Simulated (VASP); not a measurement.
# Os (Fm-3m) in VASP: a series of runs

Runs on Os. Level: PBEsol. Tasks: single point.

Program: VASP 6.6.1. These are calculated values, not measurements. Logs are shortened: lines on timing, memory, paths and dates and some standing lists are left out, and cuts for length are marked.

### Step 1. The crystal as given

The structure is cubic, space group Fm-3m (No. 225). Conventional cell: a = 4.016 Å, b = 4.016 Å, c = 4.016 Å, α = 90.00°, β = 90.00°, γ = 90.00°. Os (site symmetry m-3m) has 12 Os at 2.84 Å as nearest neighbours.

This isn't the form of Os at room conditions, which is hcp.

### Step 2. Single point, PBEsol

INCAR

```
ALGO     = Normal         # electronic algorithm
EDIFF    = 1E-6           # SCF threshold, eV
ENCUT    = 520            # plane-wave cutoff, eV
GGA      = PS             # functional
ISIF     = 2              # what is computed and relaxed
ISMEAR   = 1              # smearing method
LASPH    = T              # aspherical terms in the spheres
LCHARG   = T              # write CHGCAR
LELF     = T              # ELF
LREAL    = F              # projectors in reciprocal space
LVHAR    = T            
LWAVE    = F              # write WAVECAR
NBANDS   = 10             # bands
NELM     = 100            # most SCF steps
PREC     = Accurate       # precision mode
SIGMA    = 0.1            # smearing width, eV
```

KPOINTS

```
k-points
0
Gamma
  10 10 10
```

POSCAR

```
Os
1.0
    0.0000000000      2.0077848246      2.0077848246
    2.0077848246      0.0000000000      2.0077848246
    2.0077848246      2.0077848246      0.0000000000
Os
1
Direct
    0.0000000000      0.0000000000      0.0000000000
```

Potentials or basis: VASP PAW PBE potentials, release 64 (Os).

On the command line:

```sh
cat potpaw_PBE.64/Os/POTCAR > POTCAR
mpirun -np 1 vasp_std > vasp.out
```

OUTCAR:

```text
EDIFF = 1E-6
   ENCUT = 520
   GGA = PS
   ISIF = 2
   ISMEAR = 1
   LASPH = T
   LREAL = F
   NELM = 100
   PREC = Accurate

 ion  position               nearest neighbor table
   1  0.000  0.000  0.000-

  LATTYP: Found a face centered cubic cell.
 ALAT       =     4.0155696492

  Lattice vectors:

 A1 = (   0.0000000000,   2.0077848246,   2.0077848246)
 A2 = (   2.0077848246,   0.0000000000,   2.0077848246)
 A3 = (   2.0077848246,   2.0077848246,   0.0000000000)

Analysis of symmetry for initial positions (statically):
=====================================================================
 Subroutine PRICEL returns:
 Original cell was already a primitive cell.

 Routine SETGRP: Setting up the symmetry group for a
 face centered cubic supercell.

 Subroutine GETGRP returns: Found 48 space group operations
 (whereof 48 operations were pure point group operations)
 out of a pool of 48 trial point group operations.

The static configuration has the point symmetry O_h .

Analysis of symmetry for dynamics (positions and initial velocities):
=====================================================================
 Subroutine PRICEL returns:
 Original cell was already a primitive cell.

 Routine SETGRP: Setting up the symmetry group for a
 face centered cubic supercell.

 Subroutine GETGRP returns: Found 48 space group operations
 (whereof 48 operations were pure point group operations)
 out of a pool of 48 trial point group operations.

The dynamic configuration has the point symmetry O_h .

 Subroutine INISYM returns: Found 48 space group operations
 (whereof 48 operations are pure point group operations),
 and found     1 'primitive' translations

----------------------------------------------------------------------------------------

                                     Primitive cell

  volume of cell :      16.1876

  direct lattice vectors                    reciprocal lattice vectors
     0.000000000  2.007784825  2.007784825    -0.249030670  0.249030670  0.249030670
     2.007784825  0.000000000  2.007784825     0.249030670 -0.249030670  0.249030670
     2.007784825  2.007784825  0.000000000     0.249030670  0.249030670 -0.249030670

  length of vectors
     2.839436529  2.839436529  2.839436529     0.431333773  0.431333773  0.431333773

  position of ions in fractional coordinates (direct lattice)
     0.000000000  0.000000000  0.000000000

  ion indices of the primitive-cell ions
   primitive index   ion index
                 1           1

----------------------------------------------------------------------------------------

 KPOINTS: k-points

Automatic generation of k-mesh.
 Grid dimensions read from file:
 generate k-points for:   10   10   10

 Generating k-lattice:

  Cartesian coordinates                     Fractional coordinates (reciprocal lattice)
    -0.024903067  0.024903067  0.024903067     0.100000000  0.000000000  0.000000000
     0.024903067 -0.024903067  0.024903067     0.000000000  0.100000000  0.000000000
     0.024903067  0.024903067 -0.024903067     0.000000000  0.000000000  0.100000000

  Length of vectors
     0.043133377  0.043133377  0.043133377

  Shift w.r.t. Gamma in fractional coordinates (k-lattice)
     0.000000000  0.000000000  0.000000000

 Subroutine IBZKPT returns following result:
 ===========================================

 Found     47 irreducible k-points:

 Following reciprocal coordinates:
            Coordinates               Weight
  0.000000  0.000000  0.000000      1.000000
  0.100000  0.000000  0.000000      8.000000
  0.200000  0.000000  0.000000      8.000000
  0.300000  0.000000  0.000000      8.000000
  0.400000  0.000000  0.000000      8.000000
  0.500000  0.000000  0.000000      4.000000
[... 16 lines left out ...]
  0.300000  0.300000  0.000000      6.000000
  0.400000  0.300000  0.000000     24.000000
 [... further k-points ...]
   k-points           NKPTS =     47   k-points in BZ     NKDIM =     47   number of bands    NBANDS=     10
   number of dos      NEDOS =    301   number of ions     NIONS =      1
   total plane-waves  NPLWV =  13824
   dimension x,y,z NGX =    24 NGY =   24 NGZ =   24
   dimension x,y,z NGXF=    48 NGYF=   48 NGZF=   48
   ions per type =               1
   NGX,Y,Z   is equivalent  to a cutoff of  14.05, 14.05, 14.05 a.u.
   NGXF,Y,Z  is equivalent  to a cutoff of  28.10, 28.10, 28.10 a.u.
 SYSTEM =  unknown system
   PREC   = accura    normal or accurate (medium, high low for compatibility)
   ISTART =      0    job   : 0-new  1-cont  2-samecut
   ICHARG =      2    charge: 1-file 2-atom 10-const
   ISPIN  =      1    spin polarized calculation?
   LNONCOLLINEAR =      F non collinear calculations
   LSORBIT =      F    spin-orbit coupling
   LASPH  =      T    aspherical Exc in radial PAW
   ENCUT  =  520.0 eV  38.22 Ry    6.18 a.u.   5.28  5.28  5.28*2*pi/ulx,y,z
   NELM   =    100;   NELMIN=  2; NELMDL= -5     # of ELM steps
   EDIFF  = 0.1E-05   stopping-criterion for ELM
   LREAL  =      F    real-space projection
   EDIFFG = 0.1E-04   stopping-criterion for IOM
   NSW    =      0    number of steps for IOM
   IBRION =     -1    ionic relax: 0-MD 1-quasi-New 2-CG
   NFREE  =      0    steps in history (QN), initial steepest desc. (CG)
   ISIF   =      2    stress and relaxation
   ISYM   =      2    0-nonsym 1-usesym 2-fastsym
   POTIM  = 0.5000    time-step for ionic-motion
   TEBEG  =    0.0;   TEEND  =   0.0 temperature during run
   PSTRESS=    0.0 pullay stress
   NELECT =       8.0000    total number of electrons
   NUPDOWN=      -1.0000    fix difference up-down
   EMIN   =  10.00;   EMAX   =-10.00  energy-range for DOS
   EFERMI =   0.00;   METHOD = LEGACY
   ISMEAR =     1;   SIGMA  =   0.10  broadening in eV -4-tet -1-fermi 0-gaus
   EFERMI_NEDOS =   21; number of points for ismear=-14 and -15
   IALGO  =     38    algorithm
   IMIX   =      4    mixing-type and parameters
     AMIX     =   0.40;   BMIX     =  1.00
     AMIX_MAG =   1.60;   BMIX_MAG =  1.00
  volume/ion in A,a.u.               =      16.19       109.24
  Fermi-wavevector in a.u.,A,eV,Ry     =   1.294328  2.445925 22.793634  1.675285
  Thomas-Fermi vector in A             =   2.425918
   LORBIT       =      0    0 simple, 1 ext, 2 COOP (PROOUT), +10 PAW based schemes
   GGA     = PS    functional components
   LHFCALC =     F    Hartree Fock is set to
   AEXX    =    0.0000 exact exchange contribution
   IVDW    =     0    specifies the selected vdW correction
   LEPSILON=     F    determine dielectric tensor
   LRPA    =     F    only Hartree local field effects (RPA)
 non-spin polarized calculation
 Methfessel and Paxton  Order N= 1 SIGMA  =   0.10
  energy-cutoff  :      520.00
  volume of cell :       16.19
 maximum number of plane-waves:       448
 NGX is ok and might be reduce to    24
   NGX = 11   NGY = 11   NGZ = 11

 number of electron       8.0000000 magnetization

 Free energy of the ion-electron system (eV)
  ---------------------------------------------------
  ext. energy  EPLUGINS =         0.00000000
  ---------------------------------------------------
  free energy    TOTEN  =       -11.70819129 eV

  energy without entropy =      -11.70645944  energy(sigma->0) =      -11.70761401

 E-fermi :   7.1693     XC(G=0): -13.3296

 val. band max:        7.1677895066   @ k =   0.4000   0.2000   0.1000
 cond. band min:       7.1708445568   @ k =   0.4000   0.3000   0.1000
 fundamental gap:      0.0030550503
 Fermi energy:         7.1693406471

 k-point     1 :       0.0000    0.0000    0.0000
  band No.  band energies     occupation
      1      -2.4681      2.00000
      2       4.6967      2.00000
      3       4.6967      2.00000
      4       4.6967      2.00000
      5       7.1456      1.38906
      6       7.1456      1.38906
      7      21.4054      0.00000
      8      26.3816      0.00000
      9      26.3816      0.00000
     10      26.3816      0.00000

 k-point     2 :       0.1000    0.0000    0.0000
  band No.  band energies     occupation
      1      -2.0734      2.00000
      2       4.4875      2.00000
      3       4.8607      2.00000
      4       4.8607      2.00000
      5       7.0473      2.07091
      6       7.0473      2.07091
      7      22.0805      0.00000
      8      24.5911      0.00000
      9      27.0390      0.00000
     10      27.0390      0.00000

 k-point     3 :       0.2000    0.0000    0.0000
  band No.  band energies     occupation
      1      -1.0246      2.00000
      2       4.1305      2.00000
      3       5.1100      2.00000
      4       5.1100      2.00000
      5       7.0619      2.06240
      6       7.0619      2.06240
      7      21.9116      0.00000
      8      23.4592      0.00000
      9      28.7922      0.00000
     10      28.7922      0.00000

 k-point     4 :       0.3000    0.0000    0.0000
  band No.  band energies     occupation
      1       0.1182      2.00000
      2       4.3668      2.00000
      3       4.9858      2.00000
      4       4.9858      2.00000
      5       7.7154     -0.00000
      6       7.7154     -0.00000
      7      19.1336      0.00000
      8      22.9237      0.00000
      9      29.4047      0.00000
     10      29.4047      0.00000
[... 222 lines left out ...]
 k-point    22 :      -0.2000    0.2000    0.0000
  band No.  band energies     occupation
      1       0.9461      2.00000
      2       3.5418      2.00000
      3       4.6154      2.00000
      4       5.9748      2.00000
      5       6.2544      2.00000
      6       9.2911      0.00000
      7      20.1629      0.00000
      8      23.2074      0.00000
      9      25.1935      0.00000
     10      27.3982      0.00000

 k-point    23 :       0.3000    0.3000    0.0000
  band No.  band energies     occupation
      1       0.9178      2.00000
      2       2.4351      2.00000
      3       5.4651      2.00000
      4       7.2318      0.13812
      5       7.2318      0.13812
      6       8.3112     -0.00000
      7      22.8408      0.00000
      8      22.8408      0.00000
      9      24.2540      0.00000
     10      26.1622      0.00000

 k-point    24 :       0.4000    0.3000    0.0000
  band No.  band energies     occupation
      1       1.3363      2.00000
      2       2.2155      2.00000
      3       5.5380      2.00000
      4       7.4371     -0.00101
      5       8.8263     -0.00000
      6       8.9374     -0.00000
      7      19.4285      0.00000
      8      21.6028      0.00000
      9      22.5556      0.00000
     10      27.0539      0.00000

 [... further k-points ...]

------------------------ aborting loop because EDIFF is reached ----------------------------------------

  FORCE on cell =-STRESS in cart. coord.  units (eV):
  Direction    XX          YY          ZZ          XY          YZ          ZX
  --------------------------------------------------------------------------------------
  -------------------------------------------------------------------------------------
  Total       -4.4637647     -4.4637647     -4.4637647      0.0000000      0.0000000      0.0000000
  in kB     -441.8047476   -441.8047476   -441.8047476      0.0000000      0.0000000      0.0000000
  external PRESSURE =    -441.8047476 kB  Pullay stress =       0.0000000 kB

 VOLUME and BASIS-vectors are now :
 -----------------------------------------------------------------------------
  energy-cutoff  :      520.00
  volume of cell :       16.19
      direct lattice vectors                 reciprocal lattice vectors
     0.000000000  2.007784825  2.007784825    -0.249030670  0.249030670  0.249030670
     2.007784825  0.000000000  2.007784825     0.249030670 -0.249030670  0.249030670
     2.007784825  2.007784825  0.000000000     0.249030670  0.249030670 -0.249030670

 POSITION                                       TOTAL-FORCE (eV/Angst)
 -----------------------------------------------------------------------------------
      0.00000      0.00000      0.00000        -0.000000      0.000000     -0.000000
 -----------------------------------------------------------------------------------
    total drift:                               -0.000000      0.000000     -0.000000

  FREE ENERGIE OF THE ION-ELECTRON SYSTEM (eV)
  ---------------------------------------------------
  free  energy   TOTEN  =       -11.7081912891 eV

  energy  without entropy=      -11.7064594416  energy(sigma->0) =      -11.70761401
```

Wall time 4.2 s (1 thread of Intel Xeon 6975P-C (Granite Rapids), shared host); peak memory 0.14 GiB.

What came out:

```
Free energy            : -11.7082 eV
Pressure               : -44.2 GPa
Band gap on the k mesh : none (metal or under the smearing width)
```

Caveat: the pressure on the cell as given is tens of GPa; the PAW data sets were made with another functional, which shifts forces and pressure a little. Spin-orbit coupling is left out, which matters for the levels of Os.

### Step 3. Single point, PBEsol

This run uses another cell than the first one, of 14.35 Å³/atom, 0.886 times its volume.

INCAR

```
ALGO = Fast ; EDIFF = 1E-7
ENCUT = 520 ; GGA = PS
ISIF = 2 ; ISMEAR = 1
LASPH = True ; LCHARG = False
LREAL = False ; LWAVE = False
NBANDS = 10 ; NELM = 100
PREC = Accurate ; SIGMA = 0.1
```

KPOINTS is that of step 2.

POSCAR

```
Os
1.0
    0.0000000000      1.9286546894      1.9286546894
    1.9286546894      0.0000000000      1.9286546894
    1.9286546894      1.9286546894      0.0000000000
Os
1
Direct
    0.0000000000      0.0000000000      0.0000000000
```

Potentials or basis: VASP PAW PBE potentials, release 64 (Os).

On the command line:

```sh
cat potpaw_PBE.64/Os/POTCAR > POTCAR
mpirun -np 1 vasp_std > vasp.out
```

Wall time 4.9 s (1 thread of Intel Xeon 6975P-C (Granite Rapids), shared host); peak memory 0.12 GiB.

The run converged. Its results:

| Quantity | Value |
| --- | --- |
| Free energy | -12.0470 eV |
| Pressure | -10.6 GPa |
| Band gap on the k mesh | none (metal or under the smearing width) |

Levels at points of the mesh, in eV from the Fermi level:
```
           k point  band 1  band 2  band 3  band 4  band 5  band 6  band 7  band 8  band 9
(0.00, 0.00, 0.00)  -10.71   -2.96   -2.96   -2.96    0.00    0.00   14.21   19.89   19.89
(0.50, 0.00, 0.00)   -7.57   -3.10   -3.10   -0.30    2.33    2.33    8.62   13.74   20.06
(0.50, 0.50, 0.00)   -7.42   -6.72    2.21    2.30    2.99    2.99   11.81   12.04   12.04
```

Caveat: the PAW data sets were made with another functional, which shifts forces and pressure a little.
